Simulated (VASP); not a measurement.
Wanted: the native input for a VASP 6.6.1 run.

| Property | Result |
| --- | --- |
| Task | single point |
| Functional | PBE |
| Potentials or basis | VASP PAW PBE potentials, release 64 (Ga_d, As) |
| Cutoff | 520 eV |
| k mesh | 12 × 12 × 6 |
| Occupations | gaussian, width 0.02 eV |
| Spin | no spin polarisation |
| Dipole correction | no |
| Further INCAR settings | ALGO = Fast; EDIFF = 1e-07; NBANDS = 26 |

The structure of GaAs lies in POSCAR:

```
GaAs
1.0
    4.2314158565      0.0000000000      0.0000000000
   -2.1157079282      3.6645136257      0.0000000000
    0.0000000000      0.0000000000      6.5846282576
Ga As
2 2
Direct
    0.3333333333      0.6666666667      0.9965511056
    0.6666666667      0.3333333333      0.4965511056
    0.3333333333      0.6666666667      0.3774488944
    0.6666666667      0.3333333333      0.8774488944
```

Measurements of this composition are mostly on another form, of space group No. 216.

The cell isn't the ideal one: biaxial strain in the a-b plane, c and atoms relaxed: +4.5 %.

One way to write it, as run:

INCAR

```
PREC = Accurate
ENCUT = 520
EDIFF = 1E-7
ISMEAR = 0
SIGMA = 0.02
LREAL = False
LASPH = True
NELM = 100
ALGO = Fast
ISIF = 2
LWAVE = False
LCHARG = False
GGA = PE
NBANDS = 26
```

KPOINTS

```
Automatic mesh
0
Gamma
  12 12 6
```

Potentials or basis: VASP PAW PBE potentials, release 64 (Ga_d, As).

Launch:

```bash
$ cat potpaw_PBE.64/Ga_d/POTCAR potpaw_PBE.64/As/POTCAR > POTCAR
$ mpirun -np 1 vasp_std > vasp.out
```

It gave:

| Quantity | Value |
| --- | --- |
| Pressure | -3.5 GPa |
| Band gap on the k mesh | none (metal or under the smearing width) |

Run time: 3 min on 1 thread of Intel(R) Xeon(R) Platinum 8559C (Emerald Rapids), with other jobs on the host, peak memory 0.34 GiB.
